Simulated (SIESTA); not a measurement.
## ZrPbO3 under changes of volume

One of the cells (14.359 Å³/atom); the others are scaled copies at fixed shape and fractional positions:

```
Pb Zr O
1.0
     4.13400    0.00000    0.00000
     0.00000    2.94500    2.94850
     0.00000   -2.94500    2.94850
Pb Zr O
1 1 3
Cartesian
  0.0000 0.0000 0.0000
  2.0670 0.0000 3.1313
  0.0000 0.0000 3.0664
  2.0670 -1.4136 1.6394
  2.0670 1.4136 1.6394
```

* Program: SIESTA 5.4.2
* Functional: PBEsol
* Potentials or basis: PseudoDojo 0.4 standard (PBEsol files)
* Basis: DZP (energy shift 0.003 Ry; two zetas on semicore shells)
* Grid cutoff: 800 Ry
* Energy shift: 0.003 Ry
* k mesh: 5 × 5 × 5
* Occupations: fermi-dirac, width 0.05 eV
* Spin: no spin polarisation

```csv
volume (Å³/atom),energy over the lowest point (meV/atom),pressure (GPa),gap on the mesh (eV),largest force (eV/Å)
13.497,37.38,13.3,3.04,1.132
13.784,17.61,8.9,2.96,1.077
14.072,5.39,4.8,2.87,1.037
14.359,0.00,1.2,2.80,0.988
14.646,0.67,-1.9,2.72,0.945
14.933,6.86,-4.9,2.65,0.914
15.220,?,?,?,?
```

What does the run at 15.220 Å³/atom give?

Energy over the lowest point 18.05 meV/atom; pressure -7.5 GPa; gap on the mesh 2.58 eV; largest force 0.876 eV/Å.

Worked out: A Birch-Murnaghan fit of order 3 (a polynomial in V^(-2/3)) to the other rows has its minimum at 14.47 Å³/atom with B0 = V·E''(V) = 165 GPa and B' = 4.4 at fixed shape and positions, which overstates the stiffness. It gives 17.95 meV/atom at 15.220 Å³/atom, against the run's 18.05, and -dE/dV = -7.5 GPa, against -7.5. A straight line through the other rows of the gap, of slope -3.87 eV per unit of ln V, extrapolates to 2.57 eV, against the run's 2.58.

Energies are extrapolated to zero smearing.

Caveats: spin-orbit coupling is left out, which as a rule narrows the gap of such compounds by several tenths of an eV; an odd mesh through Γ misses points on the zone boundary, where band edges often lie; the basis of atomic orbitals isn't converged, which shifts pressures, moduli and gaps; forces of over 1 eV/Å show positions far from the minimum, so gaps and moduli don't describe the material at rest (some runs).

Timing: 7 timed runs behind this (PBEsol single point; inputs of 5 atoms) took 2.7 to 3.4 min of wall time each (median 3.2 min), on one thread of Intel Xeon Platinum 8259CL (Skylake/Cascade Lake). Launch command of the longest: `siesta ZrPbO3.fdf > ZrPbO3.out 2>&1`. The hosts were shared, so the times are rough.
